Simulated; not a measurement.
A first try at a comparison of functionals at one structure of ZrCu, space group Pm-3m, using the program through its Python package.

`zrcu.xyz`
```text
2
Lattice="3.25266425 0.0 0.0 0.0 3.25266425 0.0 0.0 0.0 3.25266425" Properties=species:S:1:pos:R:3 pbc="T T T"
Zr    1.62633213    1.62633213    1.62633213
Cu    0.00000000    0.00000000    0.00000000
```

`zrcu_xc.py`:
```python
# -*- coding: utf-8 -*-
import dft as az
from tabulate import tabulate

KSPACING = 0.26
OCCUPATIONS = "fermi_dirac"
MAX_ITERATIONS = 85

structure = az.Crystal.from_extxyz("zrcu.xyz")

job = (
    structure.calculation()
    .kpoints(spacing=KSPACING)
    .basis(21 * az.Ha)
    .occupations(OCCUPATIONS)
    .spin("collinear", total=6, lock="hard")
    .scf(max_iterations=MAX_ITERATIONS)
    .stress()
)

rows = []
for value in ["lda", "pbesol", "blyp"]:
    report = job.functional(value).run().report
    rows.append((value, report["free_energy_ev"] / len(report["lattice"]["sites"]), report["n_iterations"], sum(report["stress_gpa"][i][i] for i in range(3)) / 3, report["n_kpoints"]))

print(tabulate(rows, headers=["functional", "F/atom (eV)", "iterations", "P (GPa)", "k-points"], floatfmt=".4f", tablefmt="plain"))
```

```console
$ python zrcu_xc.py
DeckWarning: where an SCF of this run starts from atoms to list the orders of its open shells, Zr (site 0, from 0) starts with 2.00 μB on its 4d shell, in the place of the 3.00 μB that the deck gives [...]
DeckWarning: where an SCF of this run starts from atoms to list the orders of its open shells, Cu (site 1, from 0) starts with 1.00 μB on its 4s shell, in the place of the 3.00 μB that the deck gives [...]
DeckWarning: output.stress: scf.convergence.dr2_threshold = 1e-7 eV (the SCF's general default) is looser than the 2e-10 eV advised for a printed stress (1e-10 eV for each atom of the cell: 2). What [...]
functional      F/atom (eV)    iterations    P (GPa)    k-points
lda              -5311.5538            13    34.5902          35
pbesol           -5353.9160            14    37.8178          35
blyp             -5410.2474            13    46.9940          35
```
(Warnings from the package without file and line, shortened.)

The script ran to its end, but the result can't be trusted. Why?

The fault: an unphysical total moment is held. Mended:

```diff
--- before
+++ after
@@ -15,3 +15,2 @@
     .occupations(OCCUPATIONS)
-    .spin("collinear", total=6, lock="hard")
     .scf(max_iterations=MAX_ITERATIONS)
```

The mended script runs so:

Running `python zrcu_xc.py` prints:
```text
functional      F/atom (eV)    iterations    P (GPa)    k-points
lda              -5316.7084             6    -6.7880          35
pbesol           -5358.8355             6    -2.9672          35
blyp             -5415.4937             7     7.1663          35
```

Caveats:
- Spin is left out of this run.
- BLYP can be off by several per cent in the lattices of metals, and by several GPa in the pressure at a fixed cell.
- For a metal this k-point mesh is coarse: on a finer one energies can move by several to tens of meV an atom and pressures by half a GPa or more, differences at one mesh by less.
- Pressure is positive in compression.
- The structure comes from a database of computed cells and needn't be a stable or known phase.
- Total energies of different functionals can't be compared; pressures, moments and gaps at this one structure can.
- Hardware and time: 8.8 s on 1 thread of Intel(R) Xeon(R) Platinum 8259CL CPU @ 2.50GHz (Skylake/Cascade Lake), with other jobs on the host, peak memory 0.43 GiB.
